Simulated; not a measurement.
The system is La.

```
CELL_PARAMETERS angstrom
3.77000 0.00000 0.00000
-1.88500 3.26492 0.00000
0.00000 0.00000 12.15900
ATOMIC_POSITIONS crystal
La 0.66667 0.33333 0.25000
La 0.33333 0.66667 0.75000
La 0.00000 0.00000 0.50000
La 0.00000 0.00000 0.00000
```

Base run:

* Program: an electronic-structure code
* Functional: LDA
* Potentials or basis: all-electron LAPW, scalar-relativistic
* Cutoff: 111 eV
* Density cutoff: 442 eV
* Basis error allowed: 0.002 eV/atom
* k mesh: 8 × 8 × 3
* Occupations: fermi-dirac, width 0.05 eV
* Spin: no spin polarisation

Its results: pressure -3.6 GPa.

Question: The run is repeated on the same cell with these changes: functional from LDA to r2SCAN. What comes out?

Answer: Pressure -0.1 GPa.

Not every run made on this cell is shown here.

Timing: of two timed runs behind this (inputs of 4 atoms), the shorter needed 19 s of wall time and the longer 24 s, on 4 threads of AMD EPYC 7R43 (Zen 3). The hosts were shared with other jobs. The program was a development build.
